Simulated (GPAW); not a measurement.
# Mg2SiNi3 (R-3m) in GPAW: band structure with LDA

Aim: the band structure of Mg2SiNi3 with LDA.

Program: GPAW 26.7.0. These are calculated values, not measurements. Logs are shortened: lines on timing, memory, paths and dates and some standing lists are left out, and cuts for length are marked. The log counts tension as positive stress, the text compression.

### Step 1. The crystal as given

The structure is trigonal, space group R-3m (No. 166). The conventional cell has a = 4.949 Å, b = 4.949 Å, c = 10.965 Å, α = 90.00°, β = 90.00°, γ = 120.00°. Ni (site symmetry 2/m) is surrounded by 2 Si at 2.32 Å and 4 Ni at 2.47 Å. Si (site symmetry -3m) has 6 Ni at 2.32 Å as nearest neighbours. Mg (site symmetry 3m) has 9 Ni at 2.69 to 2.83 Å and 4 Mg at 2.75 to 3.00 Å and 3 Si at 2.89 Å as nearest neighbours.

The cell comes from a database or a generator and needn't be the stable form of this composition.

### Step 2. Band structure, LDA, collinear spin, ferromagnetic start

Input file run.py:

```python
from ase import Atoms
from ase.dft.bandgap import bandgap
from ase.io import write
from ase.units import GPa
from gpaw import GPAW, PW

atoms = Atoms(['Ni', 'Ni', 'Ni', 'Si', 'Mg', 'Mg'],
              cell=[[2.474346759, 1.4285647674, 3.6550155057],
                    [-2.474346759, 1.4285647674, 3.6550155057],
                    [0.0, -2.8571295347, 3.6550155057]],
              scaled_positions=[[0.0, 0.5, 0.5],
                                [0.5, 0.0, 0.5],
                                [0.5, 0.5, 0.0],
                                [0.5, 0.5, 0.5],
                                [0.874689, 0.874689, 0.874689],
                                [0.125311, 0.125311, 0.125311]],
              pbc=True)
atoms.set_initial_magnetic_moments([1.0, 1.0, 1.0, 0.0, 0.0, 0.0])

calc = GPAW(mode=PW(800),
            xc='LDA',
            kpts={'size': (5, 5, 5), 'gamma': True},
            occupations={'name': 'fermi-dirac', 'width': 0.05},
            nbands=60,
            convergence={'density': 1e-05, 'energy': 1e-05},
            maxiter=150,
            txt='gpaw.txt')
atoms.calc = calc
energy = atoms.get_potential_energy()
forces = atoms.get_forces()
stress = atoms.get_stress()
calc.write('gs.gpw')
write('result.traj', atoms)
print(f'Energy: {energy:.6f} eV')
print('Forces (eV/A):')
print(forces.round(4))
print('Stress (GPa):', (stress / GPa).round(3))
print('Moments:', calc.get_magnetic_moments().round(3))
print('Fermi level:', round(calc.get_fermi_level(), 4), 'eV')
print(f'Gap: {bandgap(calc)[0]:.4f} eV, direct: {bandgap(calc, direct=True)[0]:.4f} eV')

path = atoms.cell.bandpath('GLB1,BZGX,QFP1Z,LP', npoints=60, eps=1e-4)
bs_calc = calc.fixed_density(kpts=path, symmetry='off', nbands=83,
                             convergence={'bands': 'CBM+6.0', 'eigenstates': 1e-6}, txt='bands.txt')
bs = bs_calc.band_structure()
bs.write('bs.json')
print(f'Gap on the path: {bandgap(bs_calc)[0]:.4f} eV')
```

Potentials or basis: the program's PAW data sets (release 1.2.1) made for this functional, pw.

Launch:

```console
$ OMP_NUM_THREADS=1 python run.py
```

gpaw.txt:

```text
__  _  _
 | _ |_)|_||  |
 |__||  | ||/\| - 26.7.0

Input parameters:
  mode=PW(ecut=800.0),
  convergence={'density': 1e-05, 'energy': 1e-05},
  kpts=MonkhorstPack(size=(5, 5, 5), gamma=True),
  maxiter=150,
  nbands=60,
  occupations=Occupations(name='fermi-dirac', width=0.05),
  xc=XC(name='LDA')

Diagonalizing LCAO Hamiltonian
Converting LCAO to pw mode

           Mg

           Si
            Ni
       Ni    Ni

           Mg

Atoms  # Å, Bohr magnetons
|   | symbol |         x |         y |        z |    initial magnetic moments |
|---|--------|-----------|-----------|----------|-----------------------------|
| 0 |     Ni | -1.237173 | -0.714282 | 3.655016 | ( 0.0000,  0.0000,  1.0000) |
| 1 |     Ni |  1.237173 | -0.714282 | 3.655016 | ( 0.0000,  0.0000,  1.0000) |
| 2 |     Ni |  0.000000 |  1.428565 | 3.655016 | ( 0.0000,  0.0000,  1.0000) |
| 3 |     Si |  0.000000 |  0.000000 | 5.482523 | ( 0.0000,  0.0000,  0.0000) |
| 4 |     Mg | -0.000000 |  0.000000 | 9.591006 | ( 0.0000,  0.0000,  0.0000) |
| 5 |     Mg |  0.000000 |  0.000000 | 1.374041 | ( 0.0000,  0.0000,  0.0000) |

Unit cell  # Å
| periodic |         x |         y |        z |  lengths |    angles |
|----------|-----------|-----------|----------|----------|-----------|
|      yes |  2.474347 |  1.428565 | 3.655016 | 4.639216 | 64.464769 |
|      yes | -2.474347 |  1.428565 | 3.655016 | 4.639216 | 64.464769 |
|      yes |  0.000000 | -2.857130 | 3.655016 | 4.639216 | 64.464769 |

Number of symmetries: 12
Symmetry operations  # r_c * U_cc + t_c -> r_c
|    | kind |            matrix            |
|----|------|------------------------------|
|  0 |  E   |  1, 0, 0,  0, 1, 0,  0, 0, 1 |
|  1 |  σ   |  1, 0, 0,  0, 0, 1,  0, 1, 0 |
|  2 |  σ   |  0, 1, 0,  1, 0, 0,  0, 0, 1 |
|  3 |  C3  |  0, 1, 0,  0, 0, 1,  1, 0, 0 |
|  4 |  C3  |  0, 0, 1,  1, 0, 0,  0, 1, 0 |
|  5 |  σ   |  0, 0, 1,  0, 1, 0,  1, 0, 0 |
|  6 |  C2  |  0, 0,-1,  0,-1, 0, -1, 0, 0 |
|  7 |  S6  |  0, 0,-1, -1, 0, 0,  0,-1, 0 |
|  8 |  S6  |  0,-1, 0,  0, 0,-1, -1, 0, 0 |
|  9 |  C2  |  0,-1, 0, -1, 0, 0,  0, 0,-1 |
| 10 |  C2  | -1, 0, 0,  0, 0,-1,  0,-1, 0 |
| 11 |  i   | -1, 0, 0,  0,-1, 0,  0, 0,-1 |

BZ-sampling:
  Number of BZ points: 125
  Number of IBZ points: 19

  Monkhorst-Pack size: [5, 5, 5]
  Monkhorst-Pack shift: [0, 0, 0]

K-points  # in reciprocal-cell coordinates
|     |                                coordinates |     weight |
|-----|--------------------------------------------|------------|
|   0 | (  0.00000000,   0.00000000,   0.00000000) | 0.00800000 |
|   1 | (  0.20000000,   0.00000000,  -0.20000000) | 0.04800000 |
|   2 | (  0.20000000,   0.00000000,   0.00000000) | 0.04800000 |
|   3 | (  0.20000000,   0.20000000,  -0.20000000) | 0.04800000 |
|   4 | (  0.20000000,   0.20000000,   0.00000000) | 0.04800000 |
|   5 | (  0.20000000,   0.20000000,   0.20000000) | 0.01600000 |
|   6 | (  0.40000000,  -0.20000000,  -0.20000000) | 0.04800000 |
|   7 | (  0.40000000,   0.00000000,  -0.40000000) | 0.04800000 |
|   8 | (  0.40000000,   0.00000000,  -0.20000000) | 0.09600000 |
|   9 | (  0.40000000,   0.00000000,   0.00000000) | 0.04800000 |
| ... |                                            |            |
|  18 | (  0.40000000,   0.40000000,   0.40000000) | 0.01600000 |

Plane wave coefficients: 4019
Cutoff: 800.0 eV

Spin-components: 2 (collinear spins)
Bands:           60
Projectors:      33
Spin-degeneracy: 1
Datatype:        complex128

Parallelization:
  kpt:    1
  domain: 1
  band:   1

Density:
  Valence electrons: 72.0
  Components: 2
  Grid points: [32 32 32]
  Charge: 0.0  # |e|

Potential:
  Grid points: [32 32 32]

species:
  Ni:
    name:    Nickel
    Z:       28.0
    valence: 16
    core:    12
    charge:  0.0  # [|e|]
    compensation charges:
      type: gauss
      rc: 0.36  # [Å]
      lmax: 2
    cutoffs:
      filter: 2.14  # [Å]
      core: 1.98  # [Å]
    projectors
    | kind |    occ | energy [eV] | rcut [Å] |
    |------|--------|-------------|----------|
    |   4s |  2.000 |      -5.858 |    1.164 |
    |   3p |  6.000 |     -71.266 |    1.207 |
    |   4p |  0.000 |      -1.338 |    1.207 |
    |   3d |  8.000 |      -9.141 |    1.138 |
    |    s |        |      21.353 |    1.164 |
    |    d |        |      18.071 |    1.138 |

    Using partial waves for Ni as LCAO basis

  Si:
    name:    Silicon
    Z:       14.0
    valence: 4
    core:    10
    charge:  0.0  # [|e|]
    compensation charges:
      type: gauss
      rc: 0.33  # [Å]
      lmax: 2
    cutoffs:
      filter: 1.86  # [Å]
      core: 2.06  # [Å]
    projectors
    | kind |    occ | energy [eV] | rcut [Å] |
    |------|--------|-------------|----------|
    |   3s |  2.000 |     -10.878 |    1.058 |
    |   3p |  2.000 |      -4.162 |    1.058 |
    |    s |        |      16.334 |    1.058 |
    |    p |        |      23.049 |    1.058 |
    |    d |        |       0.000 |    1.058 |

    Using partial waves for Si as LCAO basis

  Mg:
    name:    Magnesium
    Z:       12.0
    valence: 10
    core:    2
    charge:  0.0  # [|e|]
    compensation charges:
      type: gauss
      rc: 0.33  # [Å]
      lmax: 2
    cutoffs:
      filter: 1.86  # [Å]
      core: 0.54  # [Å]
    projectors
    | kind |    occ | energy [eV] | rcut [Å] |
    |------|--------|-------------|----------|
    |   2s |  2.000 |     -79.291 |    1.090 |
    |   3s |  2.000 |      -4.782 |    1.090 |
    |   2p |  6.000 |     -46.725 |    1.085 |
    |   3p |  0.000 |      -1.374 |    1.085 |
    |    d |        |       0.000 |    1.037 |

    Using partial waves for Mg as LCAO basis

Reference energy: -142614.960826  # eV

eigensolver:
  PPCG
  Converge bands: occupied
  niter=2

density mixing:
  MSR1-Mixer
  Pratt-step length: 0.05
  Maximum mixing coefficient: 0.75
  Old densities: 10
  SVD Regularization: 0.005
  Good broyden scale: 1.0
  Trust region scale: 1.0
  Backstep threshold: 4.0
  History deletion threshold: 6.0
  Fourier metric: weight=20.0, sigma=0.015

occupation numbers:
  Fermi-Dirac:
    width: 0.0500  # eV

poisson solver:
  ecut: 6400.0  # eV

xc functional:
  name: None

convergence criteria:
- Maximum integral of absolute [dens]ity change: 1e-05 electrons / valence electron
- Maximum [total energy] change in last 3 cyles: 1e-05 eV / valence electron
- Maximum integral of absolute [eigenst]ate change: 4e-08 eV^2 / valence electron
maximum number of iterations: 150

SCF iterations
|iter     | |      energy | eigst |  dens |  magmom |
|---------|-|-------------|-------|-------|---------|
|iter:   1| |  -39.711538 | +0.61 |       |  +3.0049|
|iter:   2| |  -38.791506 | -1.05 | -1.02 |  +2.8820|
|iter:   3| |  -38.045666 | -1.95 | -1.14 |  +2.4028|
|iter:   4| |  -37.973465 | -2.15 | -1.33 |  +1.5642|
|iter:   5| |  -38.090769 | -2.81 | -1.63 |  +0.8168|
|iter:   6| |  -38.132818 | -3.12 | -1.94 |  +0.1079|
|iter:   7| |  -38.136363 | -4.11 | -2.39 |  +0.0072|
|iter:   8| |  -38.136963 | -4.61 | -2.56 |  -0.0100|
|iter:   9| |  -38.136982c| -5.24 | -3.01 |  -0.0040|
|iter:  10| |  -38.136992c| -6.26 | -3.59 |  -0.0001|
|iter:  11| |  -38.136996c| -7.44c| -4.18 |  +0.0000|
|iter:  12| |  -38.136998c| -7.95c| -4.67 |  +0.0001|
|iter:  13| |  -38.136998c| -8.54c| -5.35c|  +0.0000|

Converged in 13 steps
Energy contributions relative to reference atoms: (reference = -142614.960826)

Energy contributions:
  Kinetic:          19.487521
  Coulomb:          -8.032550
  Zero:              0.022860
  External:          0.000000
  Xc:              -49.602877
  Entropy:          -0.023905
  Spinorbit:         0.000000
  ----------------------------
  Free energy:     -38.148950
  Extrapolated:    -38.136998

dipole moment: (-0.000000, -0.000000, -22.501229)  # |e|*Ang

Total magnetic moment: (0.000000, 0.000000, 0.000036)

Local magnetic moments
|        x |        y |         z |
|----------|----------|-----------|
| 0.000000 | 0.000000 |  0.000008 |  # Ni   0
| 0.000000 | 0.000000 |  0.000008 |  # Ni   1
| 0.000000 | 0.000000 |  0.000008 |  # Ni   2
| 0.000000 | 0.000000 |  0.000010 |  # Si   3
| 0.000000 | 0.000000 | -0.000000 |  # Mg   4
| 0.000000 | 0.000000 | -0.000000 |  # Mg   5

Fermi level: 7.286
Eigenvalues  # (at kpt = [0.000, 0.000, 0.000])
| band index |      eig [eV] | occ [0-1] |      eig [eV] | occ [0-1] |
|------------|---------------|-----------|---------------|-----------|
|          0 |       -67.376 |     1.000 |       -67.376 |     1.000 |
|        ... |               |           |               |           |
|         28 |         5.319 |     1.000 |         5.319 |     1.000 |
|         29 |         5.319 |     1.000 |         5.319 |     1.000 |
|         30 |         6.185 |     1.000 |         6.185 |     1.000 |
|         31 |         6.194 |     1.000 |         6.194 |     1.000 |
|         32 |         6.194 |     1.000 |         6.194 |     1.000 |
|         33 |         6.334 |     1.000 |         6.334 |     1.000 |
|         34 |         6.334 |     1.000 |         6.334 |     1.000 |
|         35 |         7.221 |     0.787 |         7.221 |     0.787 |
|         36 |         8.068 |     0.000 |         8.068 |     0.000 |
|         37 |         9.445 |     0.000 |         9.445 |     0.000 |
|         38 |         9.919 |     0.000 |         9.919 |     0.000 |
|         39 |         9.919 |     0.000 |         9.919 |     0.000 |
|         40 |        10.293 |     0.000 |        10.293 |     0.000 |
|         41 |        10.293 |     0.000 |        10.293 |     0.000 |
|         42 |        12.337 |     0.000 |        12.337 |     0.000 |
|         43 |        13.399 |     0.000 |        13.399 |     0.000 |
|        ... |               |           |               |           |
|         59 |        28.136 |     0.000 |        28.136 |     0.000 |

No gap
No difference between direct/indirect transitions

Forces  # eV/Ang
|        x |        y |        z |
|----------|----------|----------|
| -0.00000 |  0.00000 |  0.00000 |  # Ni   0
| -0.00000 |  0.00000 | -0.00000 |  # Ni   1
|  0.00000 | -0.00000 |  0.00000 |  # Ni   2
|  0.00000 |  0.00000 | -0.00000 |  # Si   3
|  0.00000 | -0.00000 | -0.03437 |  # Mg   4
|  0.00000 |  0.00000 |  0.03437 |  # Mg   5

Stress tensor  # eV/Ang^3
|        x |         y |         z |
|----------|-----------|-----------|
| 0.030034 |  0.000000 |  0.000000 |
| 0.000000 |  0.030034 | -0.000000 |
| 0.000000 | -0.000000 |  0.027863 |

# Writing to gs.gpw (mode='')
```

Wall time 8.6 min (1 thread of Arm Neoverse V2, shared host); peak memory 1.2 GiB.

Results:

```
Free energy             : -38.1490 eV
Pressure                : -4.7 GPa
Largest force           : 0.034 eV/Å
Band gap along the path : none (metal or under the smearing width)
Net moment              : 0.00 μB per cell
```

Forces on the atoms (eV/Å):
```
Ni   0.000  0.000  0.000
Ni   0.000  0.000  0.000
Ni   0.000  0.000  0.000
Si   0.000  0.000  0.000
Mg   0.000  0.000 -0.034
Mg   0.000  0.000  0.034
```

Stress tensor (GPa, compression positive):
```
-4.81  0.00  0.00
 0.00 -4.81  0.00
 0.00  0.00 -4.46
```

Levels at the corners of the path, in eV from the Fermi level:
Spin up:
```csv
point,band 32,band 33,band 34,band 35,band 36,band 37,band 38,band 39,band 40,band 41
Γ,-1.09,-1.09,-0.95,-0.95,-0.07,0.78,2.16,2.63,2.63,3.01
L,-1.66,-1.09,-0.95,-0.43,-0.36,0.56,1.18,1.91,3.79,4.94
B1,-1.63,-1.30,-1.25,-0.94,-0.65,1.26,1.64,2.90,3.33,5.62
B,-1.63,-1.30,-1.25,-0.94,-0.65,1.26,1.64,2.90,3.33,5.62
Z,-1.18,-0.94,-0.94,-0.79,-0.79,-0.07,1.44,1.44,3.60,4.96
Γ,-1.09,-1.09,-0.95,-0.95,-0.07,0.78,2.16,2.63,2.63,3.01
X,-1.53,-1.39,-1.27,-0.87,-0.52,-0.12,1.53,3.92,4.35,5.08
Q,-1.53,-1.39,-1.27,-0.87,-0.52,-0.12,1.53,3.92,4.35,5.08
F,-1.77,-1.19,-1.15,-0.95,-0.66,-0.10,0.49,5.66,5.67,6.04
P1,-1.63,-1.38,-1.14,-0.90,-0.55,0.40,2.14,3.22,3.95,4.82
Z,-1.18,-0.94,-0.94,-0.79,-0.79,-0.07,1.44,1.44,3.60,4.96
L,-1.66,-1.09,-0.95,-0.43,-0.36,0.56,1.18,1.91,3.79,4.94
P,-1.63,-1.38,-1.14,-0.90,-0.55,0.40,2.14,3.22,3.95,4.82
```
Spin down:
| point | band 34 | band 35 | band 36 | band 37 | band 38 | band 39 |
| --- | --- | --- | --- | --- | --- | --- |
| Γ | -0.95 | -0.95 | -0.07 | 0.78 | 2.16 | 2.63 |
| L | -0.95 | -0.43 | -0.36 | 0.56 | 1.18 | 1.91 |
| B1 | -1.25 | -0.94 | -0.65 | 1.26 | 1.64 | 2.90 |
| B | -1.25 | -0.94 | -0.65 | 1.26 | 1.64 | 2.90 |
| Z | -0.94 | -0.79 | -0.79 | -0.07 | 1.44 | 1.44 |
| Γ | -0.95 | -0.95 | -0.07 | 0.78 | 2.16 | 2.63 |
| X | -1.27 | -0.87 | -0.52 | -0.12 | 1.53 | 3.92 |
| Q | -1.27 | -0.87 | -0.52 | -0.12 | 1.53 | 3.92 |
| F | -1.15 | -0.95 | -0.66 | -0.10 | 0.49 | 5.66 |
| P1 | -1.14 | -0.90 | -0.55 | 0.40 | 2.14 | 3.22 |
| Z | -0.94 | -0.79 | -0.79 | -0.07 | 1.44 | 1.44 |
| L | -0.95 | -0.43 | -0.36 | 0.56 | 1.18 | 1.91 |
| P | -1.14 | -0.90 | -0.55 | 0.40 | 2.14 | 3.22 |

Caveat: the stock nickel data set gives pressures a few GPa off other programs.
